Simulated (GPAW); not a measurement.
The system is Zr.

```
Zr
1.0
     3.23200    0.00000    0.00000
    -1.61600    2.79899    0.00000
     0.00000    0.00000    5.14700
Zr
2
Direct
  0.66667 0.33333 0.75000
  0.33333 0.66667 0.25000
```

* Program: GPAW 26.7.0
* Task: relaxation of cell and atoms
* Functional: PBEsol
* Potentials or basis: PAW data sets generated in the run's folder for this functional
* Cutoff: 600 eV
* Basis: pw
* k mesh: 8 × 8 × 5
* Occupations: fermi-dirac, width 0.05 eV
* Spin: no spin polarisation

At the start: pressure -3.5 GPa; volume 23.28 Å³/atom.

Question: Where does the relaxation end?

Answer: Over 5 steps the energy falls by 9.7 meV/atom and the volume is 22.44 Å³/atom (-3.6 %); space group P6_3/mmc (No. 194, to 0.05 Å).

The path:
```csv
step,energy change (eV),largest force (eV/Å),pressure (GPa),volume (Å³)
1,0.0000,0.0000,-3.45,46.56
2,-0.0091,0.0000,-2.49,46.06
3,-0.0182,0.0000,0.12,44.82
4,-0.0184,0.0001,0.07,44.84
5,-0.0193,0.0001,-0.06,44.87
```

Final structure:
```
Zr
1.0
     3.17838    0.00000    0.00000
    -1.58919    2.75256    0.00000
     0.00000    0.00000    5.12935
Zr
2
Cartesian
  1.5892 0.9175 3.8470
  0.0000 1.8350 1.2823
```

Caveat: the real-space grid changes only in steps as the cell moves.

Timing: the PBEsol cell relaxation behind this (2 atoms in its input) took 53 s of wall time on one thread of Intel Xeon 6975P-C (Granite Rapids). The host was shared with other jobs.
